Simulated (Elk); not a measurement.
## Bands of BaHCl

```
CELL_PARAMETERS angstrom
4.40800 0.00000 0.00000
0.00000 4.40800 0.00000
0.00000 0.00000 7.20200
ATOMIC_POSITIONS crystal
Ba 0.00000 0.50000 0.21500
Ba 0.50000 0.00000 0.78500
H 0.00000 0.00000 0.00000
H 0.50000 0.50000 0.00000
Cl 0.00000 0.50000 0.65000
Cl 0.50000 0.00000 0.35000
```

Atom numbers follow the list: Ba1, Ba2, H3, H4, Cl5, Cl6.

The geometry is COD entry 9009159, unchecked; take it as a test cell.

No spin–orbit coupling, which matters for the heavy atoms here.

All numbers below come from DFT, TB-mBJ exchange potential with LDA correlation, all-electron APW+lo, Dirac cores, scalar-relativistic bands (Elk 11.2.3 with local patches).

Settings: a Γ-centred 5×5×3 k mesh, Fermi–Dirac smearing of 0.0136 eV, R·Kmax = 7.5 on the mean sphere radius, lmax = 10, no spin polarisation; Elk's stock basis has no local orbital for empty d or f shells, so empty levels can lie too high; no run of a second program bears this one out, and levels, gaps and moments can depend on Elk's basis and start.

Points in fractions of the reciprocal vectors of this cell: Γ (0, 0, 0), X (0, 0.5, 0), M (0.5, 0.5, 0), Z (0, 0, 0.5), R (0, 0.5, 0.5), A (0.5, 0.5, 0.5). The path joins them by straight lines in the order Γ–X–M–Γ–Z–R–A–Z–X; legs that retrace an earlier one aren't tabulated. Energies are in eV from the top of the valence band.

Q: Metal or insulator at this level of theory?

A: An insulator or semiconductor: gap 4.64 eV, direct at Z (0, 0, 0.5).

Q: Tabulate bands 25 to 31, counted from the lowest band of the run, along the path.

A: 
```csv
k (1/Å),point,band 25,band 26,band 27,band 28,band 29,band 30,band 31
0.00,Γ,-1.77,-1.77,-0.60,-0.23,5.08,5.70,6.06
0.24,,-1.88,-1.80,-0.44,-0.22,5.41,5.61,5.82
0.48,,-2.12,-1.80,-0.29,-0.23,5.69,5.80,6.05
0.71,X,-1.97,-1.97,-0.25,-0.25,6.00,6.00,6.19
0.95,,-1.97,-1.97,-0.29,-0.29,5.89,5.89,6.54
1.19,,-1.93,-1.93,-0.30,-0.30,5.78,5.78,7.28
1.43,M,-1.82,-1.82,-0.26,-0.26,5.71,5.71,7.94
1.63,,-1.96,-1.82,-0.33,-0.25,5.71,5.79,7.50
1.83,,-1.95,-1.82,-0.39,-0.23,5.71,5.85,6.60
2.03,,-1.83,-1.81,-0.39,-0.21,5.61,5.92,6.00
2.23,,-1.82,-1.79,-0.49,-0.22,5.33,5.73,5.76
2.43,Γ,-1.77,-1.77,-0.60,-0.23,5.08,5.70,6.06
2.58,,-1.77,-1.77,-0.41,-0.23,4.93,5.78,6.11
2.72,,-1.76,-1.76,-0.22,-0.12,4.72,5.90,6.22
2.87,Z,-1.76,-1.76,-0.22,0.00,4.64,5.94,6.28
3.11,,-1.94,-1.87,-0.19,-0.01,5.02,5.95,6.11
3.34,,-2.11,-1.92,-0.15,-0.06,5.93,5.98,6.22
3.58,R,-2.02,-2.02,-0.11,-0.11,6.08,6.08,6.71
3.76,,-2.04,-2.04,-0.15,-0.15,6.20,6.20,6.74
3.94,,-2.02,-2.02,-0.21,-0.21,6.52,6.52,6.68
4.12,,-1.87,-1.87,-0.25,-0.25,6.51,6.51,6.95
4.29,A,-1.81,-1.81,-0.25,-0.25,6.47,6.47,7.16
4.55,,-2.01,-1.81,-0.23,-0.23,6.53,6.59,6.67
4.80,,-2.04,-1.81,-0.19,-0.11,6.17,6.21,6.51
5.05,,-2.03,-1.78,-0.19,-0.02,5.07,6.03,6.12
5.30,Z,-1.76,-1.76,-0.22,0.00,4.64,5.94,6.28
5.51,,-1.87,-1.83,-0.21,-0.07,4.90,5.94,6.10
5.72,,-1.99,-1.87,-0.21,-0.16,5.56,5.80,5.91
5.93,,-2.16,-1.84,-0.25,-0.21,5.81,5.90,6.10
6.14,X,-1.97,-1.97,-0.25,-0.25,6.00,6.00,6.19
```

Q: What is the character of the state at the top of the valence band on the path?

A: H s 33 %, Cl p 23 %, Ba p 5 % inside the spheres, with 36 % between them (or in higher l).

Q: What is the character of the state at the bottom of the conduction band on the path?

A: Ba d 35 %, Cl d 4 % inside the spheres, with 60 % between them (or in higher l).

The Elk run behind this (6 atoms in its input) took 6.6 min (wall time) on 2 threads (processor not recorded).
